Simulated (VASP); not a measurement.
# FeBiO3 (R3c) in VASP: notebook, part 2 of 2

VASP 6.6.1.

## Step 3: Relaxation of cell and atoms, PBE+D3(BJ), collinear spin, antiferromagnetic start

This run uses another cell than the first one, of 12.50 Å³/atom, 1.007 times its volume.

File INCAR:

```
ALGO     = Normal         # electronic algorithm
EDIFF    = 1E-6           # SCF threshold, eV
EDIFFG   = -0.005         # ionic threshold
ENCUT    = 600            # plane-wave cutoff, eV
GGA      = PE             # functional
IBRION   = 2              # ionic algorithm
ISIF     = 3              # what is computed and relaxed
ISMEAR   = 0              # smearing method
ISPIN    = 2              # spin polarisation
IVDW     = 12             # dispersion correction
KPAR     = 4            
LASPH    = T              # aspherical terms in the spheres
LCHARG   = F              # write CHGCAR
LMAXMIX  = 4              # l up to which the mixer works
LORBIT   = 11             # projections on sites
LREAL    = F              # projectors in reciprocal space
LWAVE    = F              # write WAVECAR
MAGMOM   = 4 -4 0 0 0 0 0 0 0 0 # initial moments
NELM     = 150            # most SCF steps
NSW      = 80             # ionic steps
PREC     = Accurate       # precision mode
SIGMA    = 0.02           # smearing width, eV
```

File KPOINTS:

```
k-points
0
Gamma
  6 6 6
```

File POSCAR:

```
FeBiO3
1.0
    2.7938000000      1.6130011821      4.6223333333
   -2.7938000000      1.6130011821      4.6223333333
    0.0000000000     -3.2260023641      4.6223333333
Fe Bi O
2 2 6
Direct
    0.2212000000      0.2212000000      0.2212000000
    0.7212000000      0.7212000000      0.7212000000
    0.0000000000      0.0000000000      0.0000000000
    0.5000000000      0.5000000000      0.5000000000
    0.3973000000      0.5233000000      0.9423000000
    0.9423000000      0.3973000000      0.5233000000
    0.5233000000      0.9423000000      0.3973000000
    0.4423000000      0.0233000000      0.8973000000
    0.0233000000      0.8973000000      0.4423000000
    0.8973000000      0.4423000000      0.0233000000
```

Potentials or basis: VASP PAW PBE potentials, release 64 (Fe, Bi_d, O).

On the command line:

```bash
$ cat potpaw_PBE.64/Fe/POTCAR potpaw_PBE.64/Bi_d/POTCAR potpaw_PBE.64/O/POTCAR > POTCAR
$ mpirun -np 4 vasp_std > vasp.out
```

OUTCAR:

```text
EDIFF = 1E-6
   EDIFFG = -0.005
   ENCUT = 600
   GGA = PE
   IBRION = 2
   ISIF = 3
   ISMEAR = 0
   ISPIN = 2
   IVDW = 12
   LASPH = T
   LORBIT = 11
   LREAL = F
   NELM = 150
   NSW = 80
   PREC = Accurate
 IVDW          = 12

 ion  position               nearest neighbor table
   1  0.221  0.221  0.221-   6 1.94   7 1.94   5 1.94   8 2.12  10 2.12   9 2.12   3 3.07   4 3.31
                             4 3.31   4 3.31
   2  0.721  0.721  0.721-  10 1.94   8 1.94   9 1.94   7 2.12   6 2.12   5 2.12   4 3.07   3 3.31
                             3 3.31   3 3.31
   3  0.000  0.000  0.000-   9 2.31  10 2.31   8 2.31   5 2.52   6 2.52   7 2.52   1 3.07   2 3.31
                             2 3.31   2 3.31
   4  0.500  0.500  0.500-   5 2.31   6 2.31   7 2.31   9 2.52  10 2.52   8 2.52   2 3.07   1 3.31
                             1 3.31   1 3.31
   5  0.397  0.523  0.942-   1 1.94   2 2.12   4 2.31   3 2.52
   6  0.942  0.397  0.523-   1 1.94   2 2.12   4 2.31   3 2.52
   7  0.523  0.942  0.397-   1 1.94   2 2.12   4 2.31   3 2.52
   8  0.442  0.023  0.897-   2 1.94   1 2.12   3 2.31   4 2.52
   9  0.023  0.897  0.442-   2 1.94   1 2.12   3 2.31   4 2.52
  10  0.897  0.442  0.023-   2 1.94   1 2.12   3 2.31   4 2.52

  LATTYP: Found a trigonal (rhomboedric) cell.
 ALAT       =     5.6367594146
 COS(alpha) =     0.5086831894

  Lattice vectors:

 A1 = (   2.7938000000,   1.6130011821,   4.6223333333)
 A2 = (  -2.7938000000,   1.6130011821,   4.6223333333)
 A3 = (   0.0000000000,  -3.2260023641,   4.6223333333)

Analysis of symmetry for initial positions (statically):
=====================================================================
 Subroutine PRICEL returns:
 Original cell was already a primitive cell.

 Routine SETGRP: Setting up the symmetry group for a
 trigonal (rhombohedral) supercell.

 Subroutine GETGRP returns: Found  6 space group operations
 (whereof  3 operations were pure point group operations)
 out of a pool of 12 trial point group operations.

The static configuration has the point symmetry C_3 .
 The point group associated with its full space group is C_3v.

Analysis of symmetry for dynamics (positions and initial velocities):
=====================================================================
 Subroutine PRICEL returns:
 Original cell was already a primitive cell.

 Routine SETGRP: Setting up the symmetry group for a
[... 188 lines left out ...]
  free energy    TOTEN  =       -66.23222532 eV

  energy without entropy =      -66.23222532  energy(sigma->0) =      -66.23222532

------------------------ aborting loop because EDIFF is reached ----------------------------------------

 Edisp (eV)   -2.29095

 E8    (eV) :    -0.9372
[... 133 lines left out ...]
  FREE ENERGIE OF THE ION-ELECTRON SYSTEM (eV)
  ---------------------------------------------------
  free  energy   TOTEN  =       -68.5635290415 eV

  energy  without entropy=      -68.5635290415  energy(sigma->0) =      -68.56352904

[... ionic steps 4 to 12 ...]

--------------------------------------- Ionic step       13  -------------------------------------------

 number of electron      81.9999997 magnetization       0.0000000

 number of electron      81.9999997 magnetization      -0.0000000
[... 97 lines left out ...]
 number of electron      81.9999996 magnetization      -0.0000000

 number of electron      81.9999996 magnetization       0.0000000

 Free energy of the ion-electron system (eV)
  ---------------------------------------------------
  ext. energy  EPLUGINS =         0.00000000
  ---------------------------------------------------
  free energy    TOTEN  =       -66.28401448 eV

  energy without entropy =      -66.28401448  energy(sigma->0) =      -66.28401448

 E-fermi :   6.2984     XC(G=0): -11.3859

 val. band max:        6.1724571730   @ k =   0.3333   0.3333   0.3333
 cond. band min:       7.1497324065   @ k =   0.5000   0.5000   0.5000
 fundamental gap:      0.9772752335
 Fermi energy:         6.2983989606

 spin component 1

 k-point     1 :       0.0000    0.0000    0.0000
  band No.  band energies     occupation
      1     -16.5973      1.00000
      2     -16.5973      1.00000
      3     -16.5125      1.00000
      4     -16.5076      1.00000
      5     -16.5076      1.00000
      6     -16.4558      1.00000
[... 1237 lines left out ...]
     48       9.7830      0.00000
     49      10.4998      0.00000

 [... further k-points ...]

 spin component 2

 k-point     1 :       0.0000    0.0000    0.0000
  band No.  band energies     occupation
      1     -16.5973      1.00000
      2     -16.5973      1.00000
      3     -16.5125      1.00000
      4     -16.5076      1.00000
      5     -16.5076      1.00000
      6     -16.4558      1.00000
[... 1280 lines left out ...]
  FREE ENERGIE OF THE ION-ELECTRON SYSTEM (eV)
  ---------------------------------------------------
  free  energy   TOTEN  =       -68.5974976487 eV

  energy  without entropy=      -68.5974976487  energy(sigma->0) =      -68.59749765

 reached required accuracy - stopping structural energy minimisation

 total charge

# of ion       s       p       d       tot
------------------------------------------
    1        0.366   0.519   5.949   6.834
    2        0.366   0.519   5.949   6.834
    3        1.652   0.841  10.023  12.517
    4        1.652   0.841  10.023  12.517
    5        1.573   3.409   0.000   4.982
    6        1.573   3.409   0.000   4.982
    7        1.573   3.409   0.000   4.982
    8        1.573   3.409   0.000   4.982
    9        1.573   3.409   0.000   4.982
   10        1.573   3.409   0.000   4.982
--------------------------------------------------
tot         13.474  23.175  31.945  68.594

 magnetization (x)

# of ion       s       p       d       tot
------------------------------------------
    1        0.007   0.013   3.651   3.671
    2       -0.007  -0.013  -3.651  -3.671
    3        0.001  -0.005   0.001  -0.003
    4       -0.001   0.005  -0.001   0.003
    5        0.001   0.066   0.000   0.068
    6        0.001   0.066   0.000   0.068
    7        0.001   0.066   0.000   0.068
    8       -0.001  -0.066   0.000  -0.068
    9       -0.001  -0.066   0.000  -0.068
   10       -0.001  -0.066   0.000  -0.068
--------------------------------------------------
tot          0.000   0.000   0.000   0.000
```

OSZICAR:

```text
N       E                     dE             d eps       ncg     rms          rms(c)
DAV:   1     0.120189816626E+04    0.12019E+04   -0.42557E+04  6272   0.227E+03
DAV:   2     0.156260570798E+03   -0.10456E+04   -0.99451E+03  6520   0.624E+02
DAV:   3    -0.638321762744E+02   -0.22009E+03   -0.20732E+03  8031   0.275E+02
[... 141 lines left out ...]
DAV:   1    -0.662839459417E+02    0.74781E-03   -0.38537E-02  7297   0.111E+00    0.827E-02
DAV:   2    -0.662840182496E+02   -0.72308E-04   -0.11030E-03  6918   0.220E-01    0.488E-02
DAV:   3    -0.662840177907E+02    0.45889E-06   -0.48765E-05  9268   0.909E-02    0.328E-02
DAV:   4    -0.662840145538E+02    0.32369E-05   -0.81468E-06  8265   0.349E-02    0.130E-02
DAV:   5    -0.662840144805E+02    0.73353E-07   -0.39270E-06  5603   0.203E-02
  15 F= -.68597498E+02 E0= -.68597498E+02  d E =-.344898E-04  mag=    -0.0000
```

CONTCAR:

```text
FeBiO3
   1.00000000000000
     2.7914756379624919    1.6116592110516454    4.5857075835429537
    -2.7914756379624919    1.6116592110516454    4.5857075835429537
     0.0000000000000000   -3.2233184220041649    4.5857075835432290
  Fe              Bi              O
     2     2     6
Direct
     0.2242202469179855    0.2242202469179855    0.2242202469179853
     0.7242202469179854    0.7242202469179854    0.7242202469179855
     0.9974200271634600    0.9974200271634600    0.9974200271634598
     0.4974200271634598    0.4974200271634598    0.4974200271634598
     0.3876881062844553    0.5372553924545840    0.9375162271795219
     0.9375162271795219    0.3876881062844552    0.5372553924545842
     0.5372553924545840    0.9375162271795220    0.3876881062844555
     0.4375162271795220    0.0372553924545841    0.8876881062844554
     0.0372553924545841    0.8876881062844552    0.4375162271795219
     0.8876881062844550    0.4375162271795219    0.0372553924545841

  0.00000000E+00  0.00000000E+00  0.00000000E+00
  0.00000000E+00  0.00000000E+00  0.00000000E+00
  0.00000000E+00  0.00000000E+00  0.00000000E+00
  0.00000000E+00  0.00000000E+00  0.00000000E+00
  0.00000000E+00  0.00000000E+00  0.00000000E+00
  0.00000000E+00  0.00000000E+00  0.00000000E+00
  0.00000000E+00  0.00000000E+00  0.00000000E+00
  0.00000000E+00  0.00000000E+00  0.00000000E+00
  0.00000000E+00  0.00000000E+00  0.00000000E+00
  0.00000000E+00  0.00000000E+00  0.00000000E+00
```

Wall time 16 min (4 MPI ranks of Intel Xeon 6975P-C (Granite Rapids), shared host); peak memory 0.67 GiB.

Results:

```
Free energy                                           : -68.5975 eV
Relaxed volume                                        : 12.38 Å³/atom
Relaxed cell                                          : a = 5.605 Å, b = 5.605 Å, c = 5.605 Å, α = 59.74°, β = 59.74°, γ = 59.74°
Space group after relaxing (to 0.05 Å)                : R3c (No. 161)
Energy gained by relaxing                             : 7.4 meV/atom
Ionic steps                                           : 15
Pressure after relaxing                               : 0.0 GPa
Largest force after relaxing                          : 0.004 eV/Å
Band gap on the k mesh                                : 0.98 eV, indirect (least direct gap 1.00 eV)
Net moment                                            : 0.00 μB per cell
Site moments                                          : Fe +3.67, -3.67; Bi -0.00, +0.00; O +0.07, -0.07 μB
Valence electrons inside the program's atomic spheres : Fe 6.83; Bi 12.52; O 4.98
Dispersion energy per atom                            : -0.231 eV
```

Forces in eV/Å, atoms in the order of the input:
```
Fe   0.000  0.000  0.004
Fe   0.000  0.000  0.004
Bi   0.000  0.000  0.002
Bi   0.000  0.000  0.002
O    0.002  0.001 -0.002
O   -0.002  0.001 -0.002
O    0.000 -0.002 -0.002
O    0.000 -0.002 -0.002
O   -0.002  0.001 -0.002
O    0.002  0.001 -0.002
```

Step by step:
| step | energy change (eV) | largest force (eV/Å) | pressure (GPa) | volume (Å³) |
| --- | --- | --- | --- | --- |
| 1 | 0.0000 | 0.3477 | -0.70 | 124.98 |
| 2 | -0.0351 | 0.1922 | 0.73 | 123.99 |
| 3 | -0.0404 | 0.1829 | 1.57 | 123.44 |
| 4 | -0.0539 | 0.1436 | -0.81 | 125.17 |
| 5 | -0.0547 | 0.1332 | -0.42 | 124.85 |
| 6 | -0.0623 | 0.0998 | -0.29 | 124.69 |
| 7 | -0.0685 | 0.1267 | -0.02 | 124.36 |
| 8 | -0.0727 | 0.0531 | -0.20 | 124.22 |
| 9 | -0.0738 | 0.0175 | -0.29 | 124.09 |
| 10 | -0.0731 | 0.0364 | 0.67 | 123.31 |
| 11 | -0.0742 | 0.0255 | 0.08 | 123.81 |
| 12 | -0.0743 | 0.0130 | -0.03 | 123.86 |
| 13 | -0.0743 | 0.0075 | -0.01 | 123.84 |
| 14 | -0.0743 | 0.0060 | 0.01 | 123.82 |
| 15 | -0.0743 | 0.0035 | 0.03 | 123.78 |

Final structure:
```cif
data_structure
_symmetry_space_group_name_H-M 'P 1'
_symmetry_Int_Tables_number 1
_cell_length_a 5.6052
_cell_length_b 5.6052
_cell_length_c 5.6052
_cell_angle_alpha 59.737
_cell_angle_beta 59.737
_cell_angle_gamma 59.737
_cell_volume 123.78
loop_
_atom_site_label
_atom_site_type_symbol
_atom_site_fract_x
_atom_site_fract_y
_atom_site_fract_z
_atom_site_occupancy
Fe1 Fe 0.22422 0.22422 0.22422 1
Fe2 Fe 0.72422 0.72422 0.72422 1
Bi1 Bi 0.99742 0.99742 0.99742 1
Bi2 Bi 0.49742 0.49742 0.49742 1
O1 O 0.38769 0.53726 0.93752 1
O2 O 0.93752 0.38769 0.53726 1
O3 O 0.53726 0.93752 0.38769 1
O4 O 0.43752 0.03726 0.88769 1
O5 O 0.03726 0.88769 0.43752 1
O6 O 0.88769 0.43752 0.03726 1
```

Caveat: spin-orbit coupling is left out, which moves the levels of the heavy elements.
